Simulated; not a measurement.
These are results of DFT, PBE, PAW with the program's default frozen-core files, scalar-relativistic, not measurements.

Fixed geometries (conventional cell, sites, source; prototypes and MP cells may be hypothetical) and settings:

MgTl: Pm-3m, a = 3.64 Å, b = 3.64 Å, c = 3.64 Å, α = 90.00°, β = 90.00°, γ = 90.00°; Mg 1a (0.000 0.000 0.000), Tl 1b (0.500 0.500 0.500); MP-relaxed cell mp-11498; 11×11×11 k mesh, smearing 0.08 eV, no spin
EuMg2Sb2: P-3m1, a = 4.70 Å, b = 4.70 Å, c = 7.72 Å, α = 90.00°, β = 90.00°, γ = 120.00°; Eu 1a (0.000 0.000 0.000), Mg 2d (0.333 0.667 0.631), Sb 2d (0.667 0.333 0.747); COD 7222675, reported; 7×7×4 k mesh, smearing 0.05 eV, cell moment 7.0 μB from parallel starts
CaMg2As2: P-3m1, a = 4.34 Å, b = 4.34 Å, c = 7.13 Å, α = 90.00°, β = 90.00°, γ = 120.00°; Ca 1a (0.000 0.000 0.000), Mg 2d (0.333 0.667 0.634), As 2d (0.333 0.667 0.251); COD 7221199, reported; 7×7×4 k mesh, smearing 0.08 eV, no spin
MgRh: Pm-3m, a = 3.10 Å, b = 3.10 Å, c = 3.10 Å, α = 90.00°, β = 90.00°, γ = 90.00°; Mg 1a (0.000 0.000 0.000), Rh 1b (0.500 0.500 0.500); COD 1539836, reported; 13×13×13 k mesh, smearing 0.05 eV, no spin

Semilocal functionals without a Hubbard term describe localised f shells poorly; where the shell is localised, the real material differs.

Semilocal functionals give too small gaps and can close them; gaps under 0.4 eV may also close off the mesh.

No spin–orbit coupling, which matters for the heavy atoms here.

The table gives the Bader charge on Mg.

```json
{"compound": "MgTl (Pm-3m)", "charge": "+1.26 e", "gap": "none"}
{"compound": "EuMg2Sb2 (P-3m1)", "charge": "+1.48 e", "gap": "none"}
{"compound": "CaMg2As2 (P-3m1)", "charge": "+1.53 e", "gap": "1.28 eV"}
{"compound": "MgRh (Pm-3m)", "charge": "+1.54 e", "gap": "none"}
```

Cost: 4 timed runs behind this (inputs of 2 to 5 atoms) took 9.1 to 44 s of wall time each, on 1 to 2 threads (processor not recorded). The program was a development build.
